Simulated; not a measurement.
Here is a calculation.

File input.yaml:

```yaml
crystal:
  lattice:
    - [3.3, 0.0, 0.0]
    - [0.0, 3.75, 0.0]
    - [0.0, 0.0, 7.65]
  atoms:
    - { symbol: Fe, position: [0.5, 0.0, 0.903], spin: 3.0 }
    - { symbol: Fe, position: [0.0, 0.5, 0.097], spin: 3.0 }
    - { symbol: Cl, position: [0.0, 0.0, 0.695] }
    - { symbol: Cl, position: [0.5, 0.5, 0.305] }
    - { symbol: O, position: [0.0, 0.0, 0.083] }
    - { symbol: O, position: [0.5, 0.5, 0.917] }
hamiltonian:
  xc: pbesol
  pseudopotentials: { kind: paw }
  hubbard: { sites: [{ species: Fe, l: d, u_eff: 8.0 }] }
magnetization:
  spin_polarized: true
kpoints:
  mp_grid: { grid: [8, 7, 4] }
scf:
  occupations: { method: fermi_dirac, width: 0.05 }
  n_extra_bands: 15
output:
  forces: true
  stress: true
  eigenvalues: true
  dos: { projected: true, de: 0.05, nscf_kmesh: { grid: [12, 11, 6] } }
  write_density: true
  write_potential: true
  elf: true
  volumetric_format: npy
```

Potentials or basis: built-in PAW.

Run with:

```sh
$ dft run input.yaml --threads 2 --pin off --max-ram 5632MiB --backend cpu --events-out ev --progress --plain --runs-dir out
```

Q: Estimate the band gap on the k mesh.

A: 2.04 eV, indirect (least direct gap 2.06 eV).

Q: What does it give for the pressure?

A: 13.9 GPa.

Q: Predict the largest force.

A: 1.551 eV/Å.

Q: Estimate the absolute moment.

A: 10.00 μB per cell.

Eigenvalues of the final occupation matrices:
```csv
site,spin,trace,eigenvalues
site 1,1,4.98,0.99 1.00 1.00 1.00 1.00
site 1,2,0.79,0.04 0.08 0.09 0.27 0.31
site 2,1,4.98,0.99 1.00 1.00 1.00 1.00
site 2,2,0.79,0.04 0.08 0.09 0.27 0.31
```

Caveat: the magnetic or orbital state may not be the lowest; odd divisions of the mesh miss points on the zone boundary, where band edges often lie, so the gap on the mesh can be too wide; this functional lacks dispersion, which binds the layers, so the pressure and a relaxed spacing across them are unreliable; only a ferromagnetic start was run, and an antiferromagnetic order may lie lower in energy; the PAW data sets come from PBE, with cores solved anew for the run's functional, which leaves a small shift of forces and pressure; forces of over 1 eV/Å show positions far from the minimum, so gaps and moduli don't describe the material at rest; the density of states is complete only up to the lowest level of the last band computed. A k mesh can miss the band edges.

Timing: the run behind this (6 atoms in its input) took 23 s of wall time on 2 threads of AMD EPYC 9R45 (Zen 5), with a peak memory of 1.1 GiB. The host was shared, so the time is rough. The program was a development build.
